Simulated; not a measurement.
Computed with an electronic-structure code, DFT PBE, scalar-relativistic, plane waves, PAW. All cells share a 420 eV cutoff and Γ-centred k meshes spaced at most about 0.3 Å⁻¹ (2π included). No spin polarisation in the final relaxations.

All energies are static (0 K, no zero-point motion). Lower structures may exist.

**Question.** Order these relaxed structures of SiO2 by energy, lowest first, with the energy over the lowest of them.
A.

```
Si O
1.0
    -2.51375    2.51375    3.68946
     2.51375   -2.51375    3.68946
     2.51375    2.51375   -3.68946
Si O
2 4
Direct
  0.00000 0.00000 0.00000
  0.75000 0.25000 0.50000
  0.96689 0.62500 0.84189
  0.37500 0.21689 0.34189
  0.78311 0.12500 0.15811
  0.87500 0.03311 0.65811
```

B.

```
Si O
1.0
     5.02076    0.00000    0.00000
    -2.51038    4.34811    0.00000
     0.00000    0.00000    5.50971
Si O
3 6
Cartesian
  2.3928 0.0000 1.8366
  -1.1964 2.0722 3.6731
  1.3140 2.2759 0.0000
  1.4392 1.1116 1.1314
  3.3384 0.6906 2.9679
  2.7535 2.5459 4.8045
  0.2431 1.8022 4.3783
  -1.0711 3.2365 2.5418
  0.8281 3.6575 0.7052
```

C.

```
Si O
1.0
     4.23623    0.00000    0.00000
     0.00000    4.23623    0.00000
     0.00000    0.00000    2.69060
Si O
2 4
Cartesian
  0.0000 0.0000 0.0000
  2.1181 2.1181 1.3453
  1.3005 1.3005 0.0000
  0.8177 3.4186 1.3453
  2.9358 2.9358 0.0000
  3.4186 0.8177 1.3453
```

**Answer.** A (0 meV/atom), B (10 meV/atom), C (198 meV/atom). Forms: A I-42d; B quartz type, P3_121; C rutile type, P4_2/mnm. Counting O atoms around Si (those within 1.25 times the shortest such distance or 1.15 times the sum of covalent radii): A has Si 4; B has Si 4; C has Si 6.

The I-42d cell at 15.5 Å³/atom was relaxed from a cell as deposited in COD. The P3_121 cell at 13.4 Å³/atom was relaxed from a cell as deposited in COD. The P4_2/mnm cell at 8.0 Å³/atom was relaxed from a cell as deposited in COD.

Some types were kept out of the candidates beforehand, so the set may lack a known form.

Cost: 3 of the runs behind this (PBE cell relaxation; inputs of 6 to 9 atoms) took 33 s to 2.5 min of wall time each, on one thread of AMD EPYC (Zen 3). Launch command: `dft run input.yaml --threads 1 --pin off --max-ram 2560MiB --backend cpu --events-out ev --progress --plain --runs-dir out`. The hosts were shared, so the times are rough. The program was a development build.
